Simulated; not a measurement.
# Response of ZrB to small distortions

```
Zr B
1.0
     0.00000    2.32500    2.32500
     2.32500    0.00000    2.32500
     2.32500    2.32500    0.00000
Zr B
1 1
Direct
  0.00000 0.00000 0.00000
  0.50000 0.50000 0.50000
```

Atom numbers follow the list: Zr1, B2.

The cell comes from COD entry 9008776, which wasn't checked; take it as a given geometry.

Spin polarisation is left out, and whether a magnetic state lies lower isn't shown here.

All numbers below come from DFT, PBEsol, all-electron LAPW, scalar-relativistic.

Numerical set-up: a Γ-centred 14×14×14 k mesh, Fermi–Dirac smearing of 0.05 eV, basis error target 0.25 meV/atom, no spin polarisation.

The unchanged cell is at 29.4 GPa.

In a metal, stresses and small energies carry noise from the k mesh.

x, y and z are the Cartesian axes of the cell as listed; fractional coordinates follow a strain, and an engineering shear is twice the off-diagonal strain component.

(1) One change gave: energy change under 1 meV/atom; stress change (xx, yy, zz, yz, xz, xy) 0.01, 0.01, 0.01, -0.57, -0.57, -0.57 GPa, compression positive. Which change was it?
A. equal xy, yz and zx engineering shear strains of +2 %
B. equal xy, yz and zx engineering shear strains of +1 %
C. equal xy, yz and zx engineering shear strains of -2 %
D. equal xy, yz and zx engineering shear strains of -1 %

Results:

(1) B. For equal xy, yz and zx engineering shear strains of -2 %: energy change +3 meV/atom; stress change (xx, yy, zz, yz, xz, xy) 0.04, 0.04, 0.04, 1.05, 1.05, 1.05 GPa, compression positive. For equal xy, yz and zx engineering shear strains of -1 %: energy change under 1 meV/atom; stress change (xx, yy, zz, yz, xz, xy) 0.01, 0.01, 0.01, 0.52, 0.52, 0.52 GPa, compression positive. For equal xy, yz and zx engineering shear strains of +2 %: energy change +3 meV/atom; stress change (xx, yy, zz, yz, xz, xy) 0.04, 0.04, 0.04, -1.18, -1.18, -1.18 GPa, compression positive.

Run times: 5 timed runs behind this (inputs of 2 atoms) needed 19 to 55 s of wall time each (median 51 s), on one thread of Arm Neoverse V2 or Intel Xeon Platinum 8488C (Sapphire Rapids). Launch command: `dft run input.yaml --threads 1 --pin off --max-ram 3072MiB --backend cpu --events-out ev --progress --plain --runs-dir out`. The hosts were shared, and the program was a development build.
